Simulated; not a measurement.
## RbAu on a mismatched substrate

Computed with an electronic-structure code, DFT r2SCAN, scalar-relativistic, plane waves, PAW. Settings: 500 eV cutoff, 10×10×10 k-mesh, Gaussian smearing of 0.02 eV, no spin polarisation.

Reference structure (relaxed):

```
CELL_PARAMETERS angstrom
4.09800 0.00000 0.00000
0.00000 4.09800 0.00000
0.00000 0.00000 4.09800
ATOMIC_POSITIONS crystal
Rb 0.50000 0.50000 0.50000
Au 0.00000 0.00000 0.00000
```

The a-b plane is strained alike in both directions, as on a substrate, while c and the atoms relax within the symmetry that the strain leaves. Stress is positive in compression; energies are free energies at the smearing used, per atom.

Spin–orbit coupling is left out, which can shift energies with elements as heavy as these.

```
strain (%) c (Å)  σ in plane (GPa)  ΔE (meV/atom)
      -4.5  4.2686              1.23          11.68
      -3.0  4.2095              0.81           5.14
      -1.5  4.1519              0.40           1.26
      +0.0  4.0980             -0.01           0.00
      +1.5  4.0437             -0.40           1.32
      +3.0  3.9942             -0.79           5.18
      +4.5  3.9489             -1.17          11.54
```

Problem. Get the biaxial modulus twice, from the stresses and from the energies of the innermost pair.

Solution. From stress: M = −Δσ/Δε = (0.40 − (-0.40)) / 0.030 = 27 GPa. Two in-plane directions each store σε/2, so the energy density is Mε²: M = (mean ΔE)/(V ε²) = 1.29 meV / (34.410 Å³ × 0.015²) × 0.16022 GPa Å³/meV = 27 GPa. The two agree.

Problem. How well does Mε², with M from the stresses, predict the outermost points?

Solution. 11.6 meV predicted against 11.7 computed at -4.5 %; 11.6 meV predicted against 11.5 computed at +4.5 %. The departures hold terms beyond second order and the noise of the energies.

Problem. How does c respond, and up to what thickness can a film with 1 % or 2 % misfit stay coherent on a thick substrate?

Solution. c answers with ε_c = −0.88 ε. In an isotropic solid that ratio is 2ν/(1 − ν), so ν = r/(2 + r) = 0.31. A film of thickness h stores Mε²h per area, 2.7 mJ/m² per nm at 1 %. The Matthews–Blakeslee balance for pure edge misfit dislocations, h = b/(8πf(1 + ν)) × (ln(h/b) + 1), with b taken as the in-plane vector a = 4.10 Å, solved by iteration, gives 4.1 nm at f = 1 % and 1.4 nm at 2 %. This is an isotropic estimate in which the moduli cancel; the real Burgers vector, glide system, anisotropy and slow kinetics can shift it by a factor of a few, mostly upward.

Cost: 14 of the runs behind this (inputs of 2 atoms) took 9.4 to 67 s of wall time each (median 23 s), on one thread (processor not recorded). Among them: r2SCAN single point, 9.4 s; r2SCAN cell relaxation (6 runs), 61 to 67 s each. Each time covers all that its run computed. The program was a development build.
